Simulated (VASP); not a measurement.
Input of a VASP 6.6.1 run:

File INCAR:

```
PREC = Accurate
ENCUT = 520
EDIFF = 1E-6
ISMEAR = 0
SIGMA = 0.1
LREAL = F
LASPH = T
NELM = 100
ALGO = Normal
ISIF = 2
LWAVE = F
LCHARG = F
GGA = CA
NBANDS = 31
```

File KPOINTS:

```
Automatic mesh
0
Gamma
  4 6 4
```

File POSCAR:

```
MoIr
1.0
    4.4290000000      0.0000000000      0.0000000000
    0.0000000000      2.7520000000      0.0000000000
    0.0000000000      0.0000000000      4.8040000000
Mo Ir
2 2
Direct
    0.2500000000      0.0000000000      0.1670000000
    0.7500000000      0.0000000000      0.8330000000
    0.2500000000      0.5000000000      0.6670000000
    0.7500000000      0.5000000000      0.3330000000
```

Potentials or basis: VASP PAW LDA potentials, release 64 (Mo_sv, Ir).

Command:

```console
$ cat potpaw_LDA.64/Mo_sv/POTCAR potpaw_LDA.64/Ir/POTCAR > POTCAR
$ mpirun -np 1 vasp_std > vasp.out
```

What does it give for the largest force?

0.567 eV/Å.

What does it give for the pressure?

-6.7 GPa.

Stress tensor (GPa, compression positive):
```
-4.41  0.00  0.00
 0.00 -8.96  0.00
 0.00  0.00 -6.85
```

Caveat: the k mesh is coarse (spacing up to 0.38 Å⁻¹), so the values aren't converged. The run has no spin-orbit coupling, so splittings on Ir are missing.

The LDA single point behind this (4 atoms in its input) took 18 s (wall time) on one MPI rank of Intel Xeon 6975P-C (Granite Rapids). The host was shared with other jobs, which can slow a run.
